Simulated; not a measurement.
Property card for Sc2Al

Computed with an electronic-structure code, DFT PBE, scalar-relativistic, plane waves, PAW.

Cutoff 420 eV; k points 12×12×6 on the computed 6-atom cell (Γ-centred); Gaussian smearing, width 0.10 eV; no spin polarisation.

The structure is relaxed at this level of theory with its symmetry kept. Whether it is the stable form of this composition wasn't checked.

It takes space group P6_3/mmc (No. 194, hexagonal). The conventional cell has a = 4.899 Å, b = 4.899 Å, c = 6.160 Å, α = 90.00°, β = 90.00°, γ = 120.00°. Around Sc (site symmetry -3m) lie 8 Sc at 3.08 to 3.22 Å and 6 Al at 3.22 Å. Around Sc (site symmetry -6m2) lie 5 Al at 2.83 to 3.08 Å and 6 Sc at 3.22 Å. Al (site symmetry -6m2) is surrounded by 11 Sc at 2.83 to 3.22 Å.

```json
{"Volume per atom": "144.0 bohr³", "Formation energy from the elements' standard states (uncorrected)": "-0.350 eV/atom", "Kohn–Sham band gap": "none (metal)", "Density of states at the Fermi level": "8.70 states/eV per cell", "Löwdin character within 0.5 eV of the Fermi level": "Sc 3d 86 %, unprojected 4 %", "Bulk modulus": "70 GPa", "Its pressure derivative": "3.7", "Bader charges (e)": "Sc (2 in the cell) 1.06, Sc (2 in the cell) 1.08, Al (2 in the cell) -2.13"}
```

Run times: 11 of the runs behind this took 1.9 s to 1.7 min of wall time each (median 70 s), on one thread of Intel Xeon 6975P-C (Granite Rapids) or Intel Xeon Platinum 8259CL (Skylake/Cascade Lake), where recorded. Some hosts were shared with other jobs. The program was a development build.
